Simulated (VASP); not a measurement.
## HgF2: relaxation of cell and atoms with PBE+D3(BJ)

HgF2:

```
CELL_PARAMETERS angstrom
0.00000 2.81872 2.81872
2.81872 0.00000 2.81872
2.81872 2.81872 0.00000
ATOMIC_POSITIONS crystal
Hg 0.00000 0.00000 0.00000
F 0.75000 0.75000 0.75000
F 0.25000 0.25000 0.25000
```

The cell comes from a database or a generator and needn't be the stable form of this composition.

* Program: VASP 6.6.1
* Task: relaxation of cell and atoms
* Functional: PBE
* Dispersion: D3(BJ)
* Potentials or basis: VASP PAW PBE potentials, release 64 (Hg, F)
* Cutoff: 600 eV
* k mesh: 8 × 8 × 8
* Occupations: gaussian, width 0.02 eV
* Spin: no spin polarisation
* Dipole correction: no
* Further INCAR settings: ALGO = Normal; EDIFF = 1e-06; IBRION = 2; EDIFFG = -0.02; NSW = 70; ISIF = 3

| Item | Value |
| --- | --- |
| Relaxed volume | 14.72 Å³/atom |
| Relaxed cell | a = 3.967 Å, b = 3.967 Å, c = 3.967 Å, α = 60.00°, β = 60.00°, γ = 60.00° |
| Space group after relaxing (to 0.05 Å) | Fm-3m (No. 225) |
| Energy gained by relaxing | 0.6 meV/atom |
| Ionic steps | 2 |
| Pressure after relaxing | 0.1 GPa |
| Band gap on the k mesh | 0.91 eV, direct |
| Dispersion energy per atom | -0.160 eV |

Step by step:
```tsv
step	energy change (eV)	largest force (eV/Å)	pressure (GPa)	volume (Å³)
1	0.0000	0.0000	-1.05	44.79
2	-0.0019	0.0000	0.15	44.16
```

Final structure:
```
Hg F
1.0
     0.00000    2.80543    2.80543
     2.80543    0.00000    2.80543
     2.80543    2.80543    0.00000
Hg F
1 2
Direct
  0.00000 0.00000 0.00000
  0.75000 0.75000 0.75000
  0.25000 0.25000 0.25000
```

Levels at points of the mesh, in eV from the valence-band top:
```
           k point  band 11  band 12  band 13  band 14  band 15  band 16
(0.00, 0.00, 0.00)     0.00     0.00     0.00     0.91    11.78    11.78
(0.50, 0.00, 0.00)    -1.99    -0.08    -0.08     4.48     8.28    13.18
(0.50, 0.50, 0.00)    -0.88    -0.14    -0.14     5.08     8.62    11.73
```

Wall time 29 s on 1 thread of Intel(R) Xeon(R) Platinum 8559C (Emerald Rapids) (shared host), peak memory 0.2 GiB.

Caveat: spin-orbit coupling is left out, which moves the levels of the heavy elements. PBE gaps usually lie below the measured ones, often by a third to a half.
